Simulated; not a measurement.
Runs of the program on Ru. It takes space group P6_3/mmc (No. 194, hexagonal). The conventional cell has a = 2.706 Å, b = 2.706 Å, c = 4.282 Å, α = 90.00°, β = 90.00°, γ = 120.00°. Around Ru (site symmetry -6m2) lie 12 Ru at 2.65 to 2.71 Å.

```csv
task,level,potentials or basis,spin,cell,k mesh,cutoff (eV),smearing,pressure (GPa)
band structure,PBE,"all-electron LAPW, relativistic spinors","SOC, no magnetisation",as given,8 × 8 × 5,281,fermi-dirac 0.05 eV,(a)
relaxation of cell and atoms,BLYP,"all-electron LAPW, scalar-relativistic",off,relaxed,11 × 11 × 6,-,fermi-dirac 0.05 eV,0.0
single point,PBE,"all-electron LAPW, scalar-relativistic",off,as given,11 × 11 × 6,281,gaussian 0.1 eV,4.5
band structure,PBE,"all-electron LAPW, scalar-relativistic",off,as given,11 × 11 × 6,281,fermi-dirac 0.05 eV,4.5
band structure,r2SCAN,"all-electron LAPW, scalar-relativistic",off,as given,11 × 11 × 6,281,fermi-dirac 0.05 eV,-1.9
```

Alike in all rows: basis error allowed 0.001 eV/atom.

Task: Estimate the missing entries.

Result: (a) 4.1.

Caveats: the k mesh is thin for a metal, which can move the energy by tens of meV per atom (some runs).

The runs don't all hold the same shells in valence.

Wall time of the runs with 2 atoms in the input: PBE single point, 32 s; PBE band structure, 49 s; r2SCAN band structure, 51 s; BLYP cell relaxation, 2.6 min; PBE band structure with spin-orbit coupling, 3.3 min. They ran on one thread of Intel Xeon at 2.5 GHz (Skylake/Cascade Lake). Each time covers all that its run computed. The hosts were shared with other jobs. The program was a development build.
